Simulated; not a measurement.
EuZn (Pm-3m): spiral energies by the generalised Bloch theorem

```
CELL_PARAMETERS angstrom
3.80800 0.00000 0.00000
0.00000 3.80800 0.00000
0.00000 0.00000 3.80800
ATOMIC_POSITIONS crystal
Eu 0.00000 0.00000 0.00000
Zn 0.50000 0.50000 0.50000
```

The source of the geometry is a structure as deposited in COD; atoms and cell stay fixed.

Settings: PBE, 10×10×10 k mesh, Fermi–Dirac smearing of 0.08 eV. PAW means the program on its default frozen-core files; LAPW is all-electron LAPW. Site moments are integrated in spheres about the atoms, whose radii differ between the methods. Start moments of the first PAW run (μB): Eu1 6.8.

Flat spirals without spin–orbit coupling: moments start in the xy plane and turn about z by q·R from cell to cell, and their directions inside a cell are free. q runs from Γ to R = (0.500, 0.500, 0.500) in reciprocal cell vectors. Energies count from each method's run at q = 0. Each q is a vector of the k mesh, and the mesh is shifted by q/2 where needed, so that both spin components are sampled on the same points as at q = 0. In the program a GGA is taken by the program's default for non-collinear spins.

| fraction of Γ–R | q (1/Å) | ΔF PAW (meV/cell) | ΔF LAPW (meV/cell) | largest moment, PAW (μB) |
| --- | --- | --- | --- | --- |
| 0.000 | 0.000 | 0.0 | 0.0 | 6.78 |
| 0.200 | 0.286 | ? | – | 6.80 |
| 0.400 | 0.572 | -6.0 | -6.0 | 6.80 |
| 0.600 | 0.857 | ? | – | 6.80 |
| 0.800 | 1.143 | -6.3 | -6.4 | 6.79 |
| 1.000 | 1.429 | +3.5 | – | 6.77 |

Problem. Give the missing entry: row "0.200", column "ΔF PAW (meV/cell)".

Solution. -3.0.

Problem. Fill in "ΔF PAW (meV/cell)" for the row "0.600".

Solution. -9.4.

The lowest point lies at 0.600 of the way, 9.4 meV/cell under q = 0, so a modulated state wins along this line.

Without U a semilocal functional puts the f levels too near the Fermi level, which can change moments and the order of magnetic states; site and cell moments are spin moments. Spin–orbit coupling is left out although heavy atoms are present. In at least one run the program's final test of stability wasn't made or came to no verdict. With open f shells a run can end in a state that isn't the lowest. The magnetic state is the one that this cell and start allow. It needn't be the compound's measured order, which may need a larger cell or be absent.

Time and hardware: 9 timed runs behind this (inputs of 2 atoms) took 48 s to 6.8 min of wall time each (median 2 min), on 2 threads of Arm Neoverse V1. Launch command: `dft run input.yaml --threads 2 --pin off --max-ram 5120MiB --backend cpu --events-out ev --progress --plain --runs-dir out`. The hosts were shared, so the times are rough. The program was a development build.
